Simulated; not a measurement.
Crystal: CaMn2P2.

```xyz
5
Lattice="3.7946 0.0000 0.0000 -1.8973 3.2862 0.0000 0.0000 0.0000 6.7817" Properties=species:S:1:pos:R:3 pbc="T T T"
Mn    1.8973    1.0954    2.5998
Mn    0.0000    2.1908    4.1820
Ca    0.0000    0.0000    0.0000
P     0.0000    2.1908    1.9124
P     1.8973    1.0954    4.8693
```

The cell is a database's computed one.

```yaml
Program: an electronic-structure code
Task: relaxation of cell and atoms
Functional: BLYP
Dispersion: D4
Potentials_or_basis: built-in PAW
Cutoff: "420 eV (not typed: the program's choice for these potentials)"
k_mesh: 8 × 8 × 4
Occupations: fermi-dirac, width 0.05 eV
Spin: collinear spin, ferromagnetic start
Starting_moments: "[4.0, 4.0, 0.0, 0.0, 0.0] μB"
```

At the start: volume 16.91 Å³/atom.

Problem. How do energy, volume and symmetry change on relaxing?

Solution. It ends after 5 steps and the volume is 16.56 Å³/atom (-2.1 %); space group P-3m1 (No. 164, to 0.05 Å); moment 3.70 μB per cell.

Step by step:
| step | energy change (eV) | largest force (eV/Å) | volume (Å³) |
| --- | --- | --- | --- |
| 1 | 0.0000 | 0.1228 | 84.57 |
| 2 | -0.0084 | 0.1050 | 82.39 |
| 3 | -0.0123 | 0.0177 | 82.86 |
| 4 | -0.0123 | 0.0061 | 82.79 |
| 5 | -0.0121 | 0.0062 | 82.79 |

Final structure:
```cif
data_structure
_symmetry_space_group_name_H-M 'P 1'
_symmetry_Int_Tables_number 1
_cell_length_a 3.7719
_cell_length_b 3.7719
_cell_length_c 6.7194
_cell_angle_alpha 90.000
_cell_angle_beta 90.000
_cell_angle_gamma 120.000
_cell_volume 82.79
loop_
_atom_site_label
_atom_site_type_symbol
_atom_site_fract_x
_atom_site_fract_y
_atom_site_fract_z
_atom_site_occupancy
Mn1 Mn 0.66667 0.33333 0.38307 1
Mn2 Mn 0.33333 0.66667 0.61693 1
Ca1 Ca 0.00000 0.00000 0.00000 1
P1 P 0.33333 0.66667 0.27913 1
P2 P 0.66667 0.33333 0.72087 1
```

Caveat: the plane-wave basis is chosen anew once the cell has moved, so the energies of steps on either side of that aren't comparable; only a ferromagnetic start was run, and an antiferromagnetic order may lie lower in energy; the PAW data sets come from PBE, with cores solved anew for the run's functional, which leaves a small shift of forces and pressure.

The BLYP+D4 cell relaxation behind this (5 atoms in its input) needed 72 s of wall time on 2 threads of Intel Xeon at 2.5 GHz (Skylake/Cascade Lake), with a peak memory of 0.54 GiB. Command: `dft run input.yaml --threads 2 --pin off --max-ram 5632MiB --backend cpu --events-out ev --progress --plain --runs-dir out`. The host was shared, so the time is rough. The program was a development build.
